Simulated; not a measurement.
The system is AlAs.

```
CELL_PARAMETERS angstrom
0.00000 2.83040 2.83040
2.83040 0.00000 2.83040
2.83040 2.83040 0.00000
ATOMIC_POSITIONS crystal
As 0.75000 0.75000 0.75000
Al 0.00000 0.00000 0.00000
```

| Quantity | Value |
| --- | --- |
| Program | unnamed code |
| Task | phonons |
| Functional | LDA |
| Potentials or basis | built-in PAW |
| Cutoff | 420 eV (not typed: the program's choice for these potentials) |
| k mesh | 6 × 6 × 6 |
| Occupations | fixed |
| Spin | no spin polarisation |
| q mesh | 2 × 2 × 2 |
| Path | [["G", "X", "W", "K", "G", "L", "U", "W", "L", "K"], ["U", "X"]] |
| Points for each segment of the path | 8 |

Problem. Is this structure dynamically stable at this level, and how far does the spectrum reach?

Solution. Yes, as far as this q mesh shows: no mode on the path is imaginary. The highest frequency is 388 cm⁻¹.

A q mesh this small can miss soft modes between its points.

Caveat: the q mesh is small, so phonon branches between its points and thermal values are rough.

The LDA phonon run behind this needed 70 s (wall time) on 2 threads of Intel Xeon at 2.5 GHz (Skylake/Cascade Lake), with a peak memory of 0.5 GiB. The host was shared with other jobs. The program was a development build.
